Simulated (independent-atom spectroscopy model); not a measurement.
# GdNi₅: microprobe k-ratios

Material: GdNi₅, density 9.066 g/cm³ (from a cell in the Crystallography Open Database). Simulated microprobe data: single-scattering Monte Carlo (8000 tracks, Dirac elastic cross sections, Joy-Luo stopping), k-ratios against notional pure-element standards, absorption on the way out, no fluorescence or Coster-Kronig feeding. H to Be give no line.

Beam 15 keV at normal incidence, take-off angle 52.5°.

```csv
line,mass share (%),k-ratio,k / mass fraction,escaping fraction,mean depth (nm)
Gd Lα,34.9,0.297,0.85,0.98,140
Ni Kα,65.1,0.695,1.07,0.98,130
```

Run: 0.39 s of CPU time on 1 thread of Intel(R) Xeon(R) Processor @ 2.60GHz (shared host), peak memory 0.87 GiB. The time includes the standards where they had not yet been cached.
